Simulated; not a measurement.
PdS₂: do the settings matter for the field gradients?

Cell: a COD entry, taken as it stands.

```cif
data_PdS2
_symmetry_space_group_name_H-M 'Pbca'
_symmetry_Int_Tables_number 61
_cell_length_a 5.4600
_cell_length_b 5.5410
_cell_length_c 7.5310
_cell_angle_alpha 90.000
_cell_angle_beta 90.000
_cell_angle_gamma 90.000
loop_
_atom_site_label
_atom_site_type_symbol
_atom_site_symmetry_multiplicity
_atom_site_Wyckoff_symbol
_atom_site_fract_x
_atom_site_fract_y
_atom_site_fract_z
Pd Pd 4 a 0.0000 0.0000 0.0000
S S 8 c 0.1070 0.1120 0.4250
```

One atom of each set is listed.

Reference run. All values are calculated (DFT, PBE, plane waves and PAW, scalar-relativistic, 420 eV cutoff, Γ-centred 6×6×5 k-points, Fermi–Dirac smearing 0.05 eV), not measured.

Question: The input is changed as follows: `scf.occupations.method`: fermi_dirac → cold; `scf.occupations.width`: 0.05 → 0.1; `hamiltonian.xc`: pbe → r2scan; `scf.occupations.width`: 0.1 → not typed; `scf.occupations.method`: cold → tetrahedron. What happens to V_zz (10²¹ V/m²) and η?

Answer: 

| site | V_zz reference | η reference | V_zz changed | η changed |
| --- | --- | --- | --- | --- |
| Pd | -7.10 | 0.13 | -7.44 | 0.14 |
| S | 17.44 | 0.62 | 18.15 | 0.61 |

The largest change of V_zz is on S, from 17.44 to 18.15. In per cent, |V_zz| changes by +5 on Pd, +4 on S (all sites that start above 2). The cutoff that the program takes moves with it, from 420 to 500 eV. The changed run opens a gap. SCF iterations: 6 and 7. New warnings: band table not solved further, tetrahedron derivatives may miss energy slope.

On the reference run: The calculated pressure of 7 GPa (PBE) comes partly from the unrelaxed atoms: it is 3.3 GPa once they are relaxed in the same cell. The largest force is 0.8 eV/Å, so the atoms aren't at the calculated equilibrium and relaxing them would move these values. The run finds no gap above 0.1 eV (a metal, or nearly one), so the gradients can move by 10 % or more with the k-mesh. Without spin–orbit coupling (the program notes it for Pd) the gradients can shift by some per cent, and by up to a factor of two, as the program warns. With these PAW files V_zz is typically within 2 to 3 % of all-electron values, but misses above 10 % occur on Pd. Semilocal functionals make gaps too small and can close them, so the real compound need not be a metal.

Cost: 3 timed runs behind this (inputs of 12 atoms) needed 59 s to 2.5 min of wall time each, on one thread of Arm Neoverse V2. Launch command: `dft run input.yaml --threads 1 --pin off --max-ram 2560MiB --backend cpu --events-out ev --progress --plain --runs-dir out`. The hosts were shared with other jobs. The program was a development build.
